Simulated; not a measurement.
# BaS at fixed geometry

One self-consistent run on BaS (a database structure at a slightly changed volume), nothing relaxed, to see gap or metal, charges, bonding, and the stress on the cell.

Method: DFT, PBE, no spin polarisation, plane waves, PAW.

## (1) Geometry

Symmetry: Fm-3m, No. 225, cubic system. Conventional cell: a = 6.400 Å, b = 6.400 Å, c = 6.400 Å, α = 90.00°, β = 90.00°, γ = 90.00°. Around Ba (site symmetry m-3m) lie 6 S at 3.20 Å. S (site symmetry m-3m) is surrounded by 6 Ba at 3.20 Å.

As a file:

```
Ba S
1.0
     0.00000    3.19991    3.19991
     3.19991    0.00000    3.19991
     3.19991    3.19991    0.00000
Ba S
1 1
Cartesian
  0.0000 0.0000 0.0000
  3.1999 3.1999 3.1999
```

Its first density is an earlier solution for the same cell, read from a checkpoint.

## (2) The calculation

Contents of input.yaml:

```yaml
crystal:
  lattice:
    - [0.0, 3.199908, 3.199908]
    - [3.199908, 0.0, 3.199908]
    - [3.199908, 3.199908, 0.0]
  atoms:
    - { symbol: Ba, position: [0.0, 0.0, 0.0] }
    - { symbol: S, position: [0.5, 0.5, 0.5] }
  symmetry: { tolerance: 0.0003 }
kpoints:
  mp_grid: { grid: [7, 7, 7], shift: [0, 0, 0] }
  band_path:
    path:
      - [0.0, 0.0, 0.0]
      - [0.5, 0.0, 0.5]
      - [0.625, 0.25, 0.625]
      - [0.375, 0.375, 0.75]
      - [0.0, 0.0, 0.0]
      - [0.5, 0.5, 0.5]
      - [0.5, 0.25, 0.75]
      - [0.5, 0.0, 0.5]
    npoints: 8
magnetization:
  spin_polarized: false
scf:
  occupations: { method: fermi_dirac }
  lower_state_search: "off"
  max_iter: 200
hamiltonian:
  pseudopotentials: { kind: paw }
  xc: pbe
basis:
  ecutwfc: 420
  fft_grid_basis: typed
output:
  forces: true
  stress: true
  eigenvalues: true
  bader: true
  populations: true
  elf: true
  write_potential: true
  volumetric_format: npy
  dos:
    e_range: [-12, 8]
    de: 0.05
    projected: { site_lists: { Ba: [Ba], S: [S] } }
checkpoint:
  read: saved_state
```

Q: Predict the outcome of this session. Wanted: largest force; pressure; gap; least direct gap; Bader charges.

The runs gave:

| quantity | value |
| --- | --- |
| largest force | 0.000 eV/Å |
| pressure | 0.6 GPa |
| formation energy (elements from separate runs) | -2.13 eV/atom |
| gap (mesh and path) | 2.21 eV, indirect |
| least direct gap | 2.32 eV |
| Bader charges | Ba +1.42, S -1.42 e |

It is gapped: 2.21 eV, with the least direct gap at 2.32 eV. A semilocal functional usually gives too small a gap. At the density minimum between Ba and S (3.20 Å) the ELF is 0.14 and the density 0.15 e/Å³, a closed-shell (ionic or weak) contact. Against the elements' reference phases (Ba bcc, alpha-S8 (Fddd); separate runs with the same functional) the formation energy is -2.13 eV per atom, which says nothing yet of rival compounds. Ba loses most charge (+1.42 e on average) and S gains most (-1.42 e).

Against the measured gap of BaS, 3.806 eV (indirect; 2 K; a printed reference work, monograph, original work of 1988), the calculated 2.21 eV is off by -41.8 %. The calculation is for zero temperature, without spin-orbit coupling, at a pressure of 0.6 GPa, and reads a Kohn-Sham gap on the points sampled.

**Sources of the measured values.**

Barium sulfide (BaS), rock-salt phase: experimental values

The values concern crystalline BaS in the rock-salt structure (Fm-3m), the stable form at ambient pressure. All except the X-ray emission energy are compiled in reference works and serve as general benchmarks, not as fine tests.

The cubic cell edge is 6.3875 Å at 294.15 K [5]; other compiled values are 6.384 Å [3] and 6.39 Å [4]. Thermal expansion makes the room-temperature edge larger than that of a static lattice at zero kelvin, by roughly 0.01–0.02 Å, and zero-point motion adds a smaller expansion. The compiled density is 4.25 g/cm³ [14], slightly below the value of about 4.3 g/cm³ that the cell edge implies.

The standard enthalpy of formation from the elements is −460.2 kJ/mol at 298 K [7], also compiled as −460 kJ/mol [8] and −460.0 kJ/mol [9]. The standard entropy is 78.2 ± 1.3 J/(K mol) at 298 K [1], with the same central value in a second work [2]. The molar heat capacity Cp is 49.4 J/(K mol) at 298.15 K [12].

At 2 K, the indirect gap from the valence band at Γ to the conduction band at X is 3.806 eV, and the direct gaps are 3.941 eV at X and 5.229 eV at Γ [3]. These are optical energies, probably of excitonic structures, so the corresponding quasiparticle gaps should be somewhat larger. A band gap of 3.78 eV is also compiled [11]. The excitonic absorption edge, read at the point of maximum slope, lies at approximately 4 eV [10]. Exciton binding places such an edge below the corresponding quasiparticle gap, and zero-point motion is expected to lower it further relative to a static-lattice calculation.

For the infrared-active mode, one work gives TO and LO wavenumbers of 158 and 230 cm⁻¹ [6], another 150 and 246 cm⁻¹ from infrared reflection [3]. The LO–TO splitting is thus 72 or 96 cm⁻¹. The static dielectric constant from infrared reflection is 11.3 [3].

In soft X-ray emission at the S L2,3 edge, a feature at about 147.1 ± 0.1 eV is assigned to emission involving bands derived from Ba 5p, after alignment of the measured and calculated energy scales [15]. The sample was commercial 99.7% powder, pressed on carbon tape and handled without air exposure. This is an absolute emission energy, not a depth below the valence band maximum.

Three values call for caution. A doublet splitting of 0.17 eV at the absorption edge is ascribed to the Γ exciton [10], but the edge lies near the direct gap at X, far below that at Γ, so the label is doubtful. An old cohesive energy of 226 kcal/mol, relative to neutral atoms [16], exceeds the roughly 220 kcal/mol implied by the formation enthalpy and usual atomization data. The dielectric constant of 19.27 at 1 MHz [13] is an old value, well above the later 11.3, and is unsuitable as a benchmark.

Sources

[1] a printed reference work, on thermochemical data of barium and beryllium compounds
[2] a printed reference work, on standard thermodynamic properties of inorganic substances
[3] a printed reference work, on optical properties of alkaline earth chalcogenide phosphors
[4] a printed reference work, on common cubic crystal structures and lattice constants
[5] a printed reference work, on lattice parameters of rock-salt type crystals
[6] a printed reference work, on refractive indices and optical phonon modes of crystals
[7] a printed reference work, on standard thermochemical data of inorganic substances
[8] a printed reference work, on thermodynamic functions of common elements and compounds
[9] a printed reference work, on standard thermodynamic data of inorganic compounds
[10] a printed reference work, on vacuum ultraviolet spectra of alkaline-earth sulphides
[11] a printed reference work, on electroluminescence in alkaline earth sulphide phosphors
[12] a printed reference work, on standard thermochemical properties of inorganic substances
[13] a printed reference work, on properties of refractory silicides, sulfides and tellurides
[14] a printed reference work, on physical properties of inorganic compounds
[15] "Satellite-Dominated Sulfur L2,3 X-ray Emission of Alkaline Earth Metal Sulfides" (2023, doi:10.1021/acsomega.2c07228)
[16] a printed reference work, on cohesive energies of ionic crystals

A printed reference work, monograph, original work of 1988 reports, for a bulk crystal of BaS at 2 K: band gap 3.806 eV (indirect).

The run behind this (2 atoms in its input) took 12 s of wall time on one thread (processor not recorded). The program was a development build.
